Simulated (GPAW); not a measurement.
A calculation with GPAW 26.7.0 of SrCd (ASE script, structure typed inline):

run.py

```python
from ase import Atoms
from ase.dft.bandgap import bandgap
from ase.io import write
from ase.units import Bohr, GPa
from gpaw import GPAW, PW
from gpaw.elf import elf_from_dft_calculation

atoms = Atoms(['Cd', 'Sr'],
              cell=[[4.003, 0.0, 0.0],
                    [0.0, 4.003, 0.0],
                    [0.0, 0.0, 4.003]],
              scaled_positions=[[0.0, 0.0, 0.0],
                                [0.5, 0.5, 0.5]],
              pbc=True)

calc = GPAW(mode=PW(600),
            xc='PBE',
            kpts={'size': (7, 7, 7), 'gamma': True},
            occupations={'name': 'fermi-dirac', 'width': 0.05},
            nbands=20,
            convergence={'density': 1e-05, 'energy': 1e-05},
            maxiter=150,
            txt='gpaw.txt')
atoms.calc = calc
energy = atoms.get_potential_energy()
forces = atoms.get_forces()
stress = atoms.get_stress()
calc.write('gs.gpw')
write('result.traj', atoms)
print(f'Energy: {energy:.6f} eV')
print('Forces (eV/A):')
print(forces.round(4))
print('Stress (GPa):', (stress / GPa).round(3))
print('Fermi level:', round(calc.get_fermi_level(), 4), 'eV')
print(f'Gap: {bandgap(calc)[0]:.4f} eV, direct: {bandgap(calc, direct=True)[0]:.4f} eV')

# fields on the real-space grid
write('density.cube', atoms, data=calc.get_pseudo_density() * Bohr**3)
write('potential.cube', atoms, data=calc.get_electrostatic_potential())
write('elf.cube', atoms, data=elf_from_dft_calculation(calc).data)
```

Potentials or basis: GPAW PAW data sets (gpaw-data 1.2.1), pw.

Command:

```console
$ OMP_NUM_THREADS=1 python run.py
```

Q: Write the same calculation in another form: cli, Cartesian positions.

A: As run:

File SrCd.xyz:

```xyz
2
Lattice="4.0030000000 0.0000000000 0.0000000000 0.0000000000 4.0030000000 0.0000000000 0.0000000000 0.0000000000 4.0030000000" Properties=species:S:1:pos:R:3 pbc="T T T"
Cd     0.0000000000      0.0000000000      0.0000000000
Sr     2.0015000000      2.0015000000      2.0015000000
```

Potentials or basis: GPAW PAW data sets (gpaw-data 1.2.1), pw.

Run with:

```console
$ OMP_NUM_THREADS=1 gpaw run SrCd.xyz -p 'mode=PW(600),xc=PBE,kpts={size:(7,7,7),gamma:True},occupations={name:fermi-dirac,width:0.05},nbands=20,convergence={density:1e-05,energy:1e-05},maxiter=150,txt=gpaw.txt' --properties efs -w gs.gpw
```

Both were run:

|  | ASE script, structure typed inline | cli, Cartesian positions |
| --- | --- | --- |
| Pressure | 1.6 GPa | 1.6 GPa |
| Band gap on the k mesh | none (metal or under the smearing width) | none (metal or under the smearing width) |

Keys that steer only the numerical path or the files written may differ.

Timing: two timed runs behind this (PBE single point; inputs of 2 atoms) took 12 s of wall time each, on one thread of Arm Neoverse V2. The hosts were shared with other jobs, which can slow a run.
